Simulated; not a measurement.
Property card for YC$_{2}$

Computed with DFT PBEsol, scalar-relativistic, plane waves, PAW.

Plane waves to 420 eV, a k mesh through Γ of 16×16×16 on the computed 3-atom cell and Gaussian smearing (0.10 eV); no spin polarisation.

The structure is relaxed at this level of theory with its symmetry kept. Whether it is the stable form of this composition wasn't checked.

```cif
data_structure
_symmetry_space_group_name_H-M 'P 1'
_symmetry_Int_Tables_number 1
_cell_length_a 4.0031
_cell_length_b 4.0031
_cell_length_c 4.0031
_cell_angle_alpha 126.190
_cell_angle_beta 126.190
_cell_angle_gamma 79.576
_cell_volume 40.37
loop_
_atom_site_label
_atom_site_type_symbol
_atom_site_fract_x
_atom_site_fract_y
_atom_site_fract_z
_atom_site_occupancy
Y1 Y 0.00000 0.00000 0.00000 1
C1 C 0.39436 0.39436 0.00000 1
C2 C 0.60564 0.60564 0.00000 1
```

| Item | Value |
| --- | --- |
| Space group | I4/mmm (No. 139) |
| Volume per atom | 13.46 Å³ |
| Formation energy from the elements' standard states (uncorrected) | -0.218 eV/atom |
| Kohn–Sham band gap | none (metal) |
| Density of states at the Fermi level | 0.75 states/eV per cell |
| Löwdin character within 0.5 eV of the Fermi level | Y 4d 54 %, C 2p 41 % |
| Bulk modulus | 118 GPa |
| Its pressure derivative | 4.5 |

Timing: 11 of the runs behind this (inputs of 2 to 4 atoms) took 0.39 to 78 s of wall time each (median 40 s), on 1 to 4 threads of Arm Neoverse V2 (where recorded). Of these: PBEsol fixed-volume relaxation (7 runs), 38 to 43 s each on one thread; PBEsol cell relaxation, 78 s on one thread. This isn't a like-for-like benchmark. Some hosts were shared, so the times are rough. The program was a development build.
